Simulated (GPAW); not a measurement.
The system is ZrH.

```xyz
4
Lattice="3.2428 0.0000 0.0000 0.0000 3.2428 0.0000 0.0000 0.0000 4.9480" Properties=species:S:1:pos:R:3 pbc="T T T"
Zr    1.6214    0.0000    2.4740
Zr    0.0000    1.6214    0.0000
H     0.0000    0.0000    1.2370
H     0.0000    0.0000    3.7110
```

| Quantity | Value |
| --- | --- |
| Program | GPAW 26.7.0 |
| Task | single point |
| Functional | PBE |
| Potentials or basis | GPAW PAW data sets (gpaw-data 1.2.1) |
| Cutoff | 600 eV |
| Basis | pw |
| k mesh | 8 × 8 × 6 |
| Occupations | fermi-dirac, width 0.05 eV |
| Spin | no spin polarisation |

On this cell: pressure 0.4 GPa; largest force under 0.003 eV/Å; band gap on the k mesh none (metal or under the smearing width).

The same run follows on a disturbed copy (atoms moved at random, drawn with an rms of 0.05 Å):

```
Zr H
1.0
     3.24279    0.00000    0.00000
     0.00000    3.24279    0.00000
     0.00000    0.00000    4.94800
Zr H
2 2
Direct
  0.50701 0.00800 0.49133
  0.99378 0.48018 0.99715
  0.99564 0.99883 0.26021
  0.98597 0.99454 0.75378
```

Question: What does the disturbed cell give?

Answer: The energy (extrapolated to zero smearing) moves by +14.4 meV/atom; pressure 0.8 GPa; largest force 0.724 eV/Å; band gap on the k mesh none (metal or under the smearing width).

Forces in eV/Å, atoms in the order of the input:
```
Zr  -0.500 -0.238  0.466
Zr   0.061  0.560  0.182
H    0.196 -0.160 -0.430
H    0.243 -0.162 -0.218
```

Stress tensor (GPa, compression positive):
```
 1.01  0.01  0.10
 0.01 -0.31  0.13
 0.10  0.13  1.78
```

Timing: of two timed runs behind this (PBE single point; inputs of 4 atoms), the shorter took 64 s of wall time and the longer 2.5 min, on one thread of Arm Neoverse V1. The hosts were shared, so the times are rough.
